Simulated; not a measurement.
**Li₆MgBr₈: a ladder of calculations**

Cell of run 1: a computed structure from the Materials Project (it need not be an observed phase), atoms as given.

Space group Fm-3m (No. 225); a = 10.9184 Å.

```
site  Wyckoff  site symmetry       x       y       z
  Li      24d           m.mm  0.2500  0.0000  0.2500
  Mg       4a           m-3m  0.0000  0.0000  0.0000
 Br8       8c           -43m  0.2500  0.2500  0.2500
Br10      24e           4m.m  0.5000  0.2445  0.5000
```

One atom of each set is listed; the run and its k-mesh use a cell of 15 atoms with edges of 7.72, 7.72, 7.72 Å.

All runs are DFT with the program (plane waves and PAW, scalar-relativistic unless spin–orbit coupling is named, Γ-centred meshes, Fermi–Dirac smearing where given) in this cell.

Run 1: PBE, gradients read without the response of the cores, atoms as given; 420 eV, 5×5×5 k-points, smearing 0.02 eV.
Run 2: r2SCAN, gradients read without the response of the cores, atoms as given; 500 eV, 5×5×5 k-points, smearing 0.02 eV.
Run 3: LDA, gradients read without the response of the cores, atoms as given; 420 eV, 5×5×5 k-points, smearing 0.02 eV; the PAW files are those made for PBE.

Problem. What does each run give, and what moves the gradients most?

Solution. 

```tsv
run	Br10 V_zz (η)
1	1.24 (0.00)
2	1.42 (0.00)
3	1.26 (0.00)
```

V_zz in 10²¹ V/m²; 1 of the 4 sets of like atoms are followed. Against run 1, the gradient tensors on these sites move by at most 0.18 in run 2 (Br10), 0.02 in run 3 (Br10).

Cost: 3 timed runs behind this (inputs of 15 atoms) took 12 to 26 s of wall time each, on one thread of Intel Xeon Platinum 8488C (Sapphire Rapids). Launch command: `dft run input.yaml --threads 1 --pin off --max-ram 3072MiB --backend cpu --events-out ev --progress --plain --runs-dir out`. The hosts were shared, and the program was a development build.
